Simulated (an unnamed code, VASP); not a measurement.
# Na2S in VASP and in the unnamed code

```
Na S
1.0
     0.00000    3.25560    3.25560
     3.25560    0.00000    3.25560
     3.25560    3.25560    0.00000
Na S
2 1
Direct
  0.25000 0.25000 0.25000
  0.75000 0.75000 0.75000
  0.00000 0.00000 0.00000
```

Alike in both runs: functional r2SCAN; k mesh 6 × 6 × 6; occupations gaussian, width 0.02 eV; no spin polarisation.

The unnamed code relaxed the structure, and its values are those at the end. VASP's run is a single point on that final structure, the one shown.

|  | VASP | unnamed code |
| --- | --- | --- |
| version | VASP 6.6.1 | unnamed code |
| potentials or method | VASP PAW PBE potentials, release 64 (Na_pv, S) | scalar-relativistic, plane waves, PAW |
| plane-wave cutoff (eV) | 520 | 500 |
| valence electrons in the cell | 20 | 24 |

|  | VASP | unnamed code | unnamed code less VASP |
| --- | --- | --- | --- |
| gap on the k mesh at the Fermi level (eV) | 3.11 | 3.09 | -0.025 |
| least direct gap on the mesh (eV) | 3.11 | 3.09 | -0.025 |
| pressure (GPa) | -0.1 | 0.0 | +0.09 |

The two sets of potentials don't hold the same shells in valence.

Caveats: the PAW data sets were made with another functional, which shifts forces and pressure a little (VASP). r2SCAN opens gaps a little over a GGA but as a rule still falls short of measured ones.

Cost of the runs:

- unnamed code: 7.1 s of wall time on 2 threads (processor not recorded), started by `dft run input.yaml --threads 2 --pin off --max-ram 5120MiB --backend cpu --events-out ev --progress --plain --runs-dir out`.

Each time is that of a single run on a shared host, so it is rough. The unnamed code's time covers its whole relaxation, of 4 steps. The unnamed code was a development build.
